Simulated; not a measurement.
A first try at a point defect in a supercell of GaSb, space group F-43m, using the Python package of the program (0.2.0).

The script reads `gasb.xyz`:
```text
2
Lattice="0.0 3.059 3.059 3.059 0.0 3.059 3.059 3.059 0.0" Properties=species:S:1:pos:R:3 pbc="T T T"
Ga    0.00000000    0.00000000    0.00000000
Sb    1.52950000    1.52950000    1.52950000
```

The cells in order, each with its output:

**Cell 1**
```python
import dft
import numpy as np

crystal = dft.Crystal.from_extxyz("gasb.xyz")
host = crystal.supercell(2)
defective = host.vacancy("Sb", at=(0.25, 0.25, 0.25))
```

**Cell 2**
```python
def settled(structure):
    return (
        structure.calculation()
        .functional("pbe")
        .pseudopotentials("paw")
        .basis(510)
        .kpoints(4.5, 4, 4)
        .occupations("fermi_dirac", width=0.05)
        .band_table()
    )
```

**Cell 3**
```python
perfect = settled(host).run(threads=1).report
calc = (
    settled(defective)
    .relax(force_tolerance=0.05, max_steps=25)
)
outcome = calc.run(threads=1)
report = outcome.report
```
Output:
```text
Traceback (most recent call last):
  File "<cell 3>", line 1, in <module>
    perfect = settled(host).run(threads=1).report
              ~~~~~~~^^^^^^
  File "<cell 2>", line 7, in settled
    .kpoints(4.5, 4, 4)
     ~~~~~~~^^^^^^^^^^^
  ...
dft.errors.InputError: .kpoints: mesh[0] is a whole number (an int, never a float), got 4.5
```

What is wrong, and how is it mended?

The fault: a mesh division isn't a whole number. The correction:

```diff
--- before
+++ after
@@
         .basis(510)
-        .kpoints(4.5, 4, 4)
+        .kpoints(2, 2, 2)
         .occupations("fermi_dirac", width=0.05)
```

Notebook, run cell by cell (the value of a cell's last expression is shown):

(earlier cells as before)

**Cell 2**
```python
def settled(structure):
    return (
        structure.calculation()
        .functional("pbe")
        .pseudopotentials("paw")
        .basis(510)
        .kpoints(2, 2, 2)
        .occupations("fermi_dirac", width=0.05)
        .band_table()
    )
```

**Cell 3**
```python
perfect = settled(host).run(threads=1).report
calc = (
    settled(defective)
    .relax(force_tolerance=0.05, max_steps=25)
)
outcome = calc.run(threads=1)
report = outcome.report
```

**Cell 4**
```python
report["mixing_algorithm"], report["preconditioner"], report["eigensolver"]
```
Output:
```text
('MSR1', 'LDOS', 'band_cg')
```

**Cell 5**
```python
n_host, n_defect = len(perfect["lattice"]["sites"]), len(report["lattice"]["sites"])
print(f"perfect cell: {n_host} atoms, F = {perfect['free_energy_ev']:.4f} eV")
print(f"defect cell:  {n_defect} atoms, F = {report['free_energy_ev']:.4f} eV")
# chemical potentials are still to be added to this difference
print(f"difference {report['free_energy_ev'] - perfect['free_energy_ev']:.4f} eV (no chemical potentials)")
```
Output:
```text
perfect cell: 16 atoms, F = -82141.0397 eV
defect cell:  15 atoms, F = -75655.1336 eV
difference 6485.9061 eV (no chemical potentials)
```

**Cell 6**
```python
pull = np.linalg.norm(report["forces_ev_ang"], axis=1)
for atom in np.argsort(-pull)[:5]:
    print(f"force on {outcome.lattice.sites[atom].symbol}{atom}: {pull[atom]:.3f} eV/A")

start = np.array([site.position for site in defective.resolved().sites])
step = np.array([site.position_frac for site in outcome.lattice.sites]) - start
moved = np.linalg.norm((step - np.round(step)) @ outcome.lattice.cell_ang, axis=1)
print("relaxation by atom (A):", " ".join(f"{site.symbol}:{d:.3f}" for site, d in zip(outcome.lattice.sites, moved)))
```
Output:
```text
force on Ga9: 0.037 eV/A
force on Ga11: 0.037 eV/A
force on Ga13: 0.037 eV/A
force on Ga5: 0.037 eV/A
force on Sb10: 0.035 eV/A
relaxation by atom (A): Ga:0.341 Ga:0.341 Sb:0.045 Ga:0.341 Sb:0.045 Ga:0.052 Sb:0.045 Ga:0.341 Sb:0.045 Ga:0.052 Sb:0.045 Ga:0.052 Sb:0.045 Ga:0.052 Sb:0.000
```

Caveats:
- Total energies depend on the potentials; only differences at equal settings carry meaning. A total without «per atom» is that of the cell as typed.
- Extra carriers fill band states at a few k-points, so forces and energy hang on the mesh.
- The relaxation stopped at 0.035 eV/Å, so the energy gained is a lower bound and displacements are uncertain.
- Of the deposited cell: the entry's cell lengths or inner coordinates differ somewhat from later room-temperature determinations.
- The difference holds no chemical potentials.
- The starting cell is as deposited in a crystallographic database; the results hold for this polymorph, which needn't be the stable one.
- The supercell is small, so the defect meets its images and the energies aren't those of an isolated defect; a partly filled defect level may also lower its energy by spin or distortion. For a charged cell the difference holds no correction, alignment or term for the electrons' reservoir.
- It ran for 83 s on 1 thread of Arm Neoverse V1 (shared host), peak memory 1 GiB.
